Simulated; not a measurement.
Runs of the program on NaYbSe2. Symmetry: R-3m, No. 166, trigonal system. The conventional cell has a = 4.057 Å, b = 4.057 Å, c = 20.772 Å, α = 90.00°, β = 90.00°, γ = 120.00°. Yb (site symmetry -3m) has 6 Se at 2.82 Å as nearest neighbours. Around Se (site symmetry 3m) lie 3 Yb at 2.82 Å and 3 Na at 3.01 Å. Around Na (site symmetry -3m) lie 6 Se at 3.01 Å.

| task | level | cell | k mesh | smearing | atoms under strain | gap on the mesh (eV) | pressure (GPa) | moment (μB) | largest force (eV/Å) |
| --- | --- | --- | --- | --- | --- | --- | --- | --- | --- |
| relaxation of cell and atoms | BLYP+D4 | relaxed | 8 × 8 × 8 | fermi-dirac 0.05 eV | - | - | 0.0 | 0.55 | - |
| single point | PBE | as given | 8 × 8 × 8 | gaussian 0.03 eV | - | none | 2.1 | 0.63 | 0.24 |
| phonons | LDA | as given | 6 × 6 × 6 | fermi-dirac 0.05 eV | - | none | - | 0.35 | - |
| single point | PBE | as given | 8 × 8 × 8 | gaussian 0.029 eV | - | none | 2.1 | 0.63 | 0.24 |
| elastic constants | PBEsol | as given | 6 × 6 × 6 | fermi-dirac 0.05 eV | relaxed | none | (a) | 0.42 | - |

Alike in all rows: potentials or basis built-in PAW; spin collinear, ferromagnetic start; cutoff (eV) 420.

Q: Fill in the values left out.

A: (a) -0.4.

Caveats: spin-orbit coupling is left out, which moves the levels of the heavy elements; without U or exact exchange the f levels are misplaced, which can close gaps and shift moments and volumes; the PAW data sets come from PBE, with cores solved anew for the run's functional, which leaves a small shift of forces and pressure (some runs); the plane-wave basis is chosen anew once the cell has moved, so the energies of steps on either side of that aren't comparable (some runs); elastic constants of metals need much finer meshes, so these are rough (some runs).

A k mesh can miss the band edges, and the runs leave out spin-orbit coupling on Se, Yb.

A gap of «none» marks a metal or a gap under the smearing width.

Wall times: PBE single point (2 runs, 4 atoms), 15 to 43 s each on 1 to 2 threads; BLYP+D4 cell relaxation (4 atoms), 65 s on 2 threads; LDA phonon run, 3.1 min on 2 threads; PBEsol elastic-constant run (4 atoms), 3.5 min on 2 threads. They ran on Intel Xeon 6975P-C (Granite Rapids) or Intel Xeon at 2.3 GHz. Launch command of the longest: `dft run input.yaml --threads 2 --pin off --max-ram 5632MiB --backend cpu --events-out ev --progress --plain --runs-dir out`. This isn't a like-for-like benchmark. The hosts were shared, and the program was a development build.
